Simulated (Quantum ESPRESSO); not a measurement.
HfS2 in Quantum ESPRESSO: the effect of functional

HfS2:

```
CELL_PARAMETERS angstrom
3.63966 0.00000 0.00000
-1.81983 3.15204 0.00000
0.00000 0.00000 6.05556
ATOMIC_POSITIONS crystal
Hf 0.00000 0.00000 0.00000
S 0.33333 0.66667 0.23605
S 0.66667 0.33333 0.76395
```

The cell is a database's computed one.

Alike in all runs:

| Item | Value |
| --- | --- |
| Program | Quantum ESPRESSO 7.5 |
| Task | phonon dispersion |
| Cutoff | 789 eV |
| Density cutoff | 3157 eV |
| k mesh | 4 × 4 × 2, shifted |
| Occupations | fermi-dirac, width 0.05 eV |
| Spin | no spin polarisation |

Each run relaxes the cell or the atoms first.

```csv
functional,potentials or basis,relaxed volume (Å³/atom),highest phonon frequency (cm⁻¹)
LDA,PseudoDojo 0.4.1 SR LDA standard,20.73,337
PBE,PseudoDojo 0.4.1 SR PBE standard,?,?
PBEsol,PseudoDojo 0.4.1 SR PBEsol standard,22.17,329
```

Question: What does the run with functional PBE give?

Answer: Relaxed volume 25.40 Å³/atom; highest phonon frequency 324 cm⁻¹.

Caveats: all runs use coarse meshes; the layers were relaxed without a dispersion term, so their spacing and the soft interlayer modes are unreliable; this functional lacks dispersion, which binds the layers, so the pressure and a relaxed spacing across them are unreliable (some runs).

Cost: 3 timed runs behind this took 14 to 16 min of wall time each, on one thread of Arm Neoverse V2. The hosts were shared, so the times are rough.
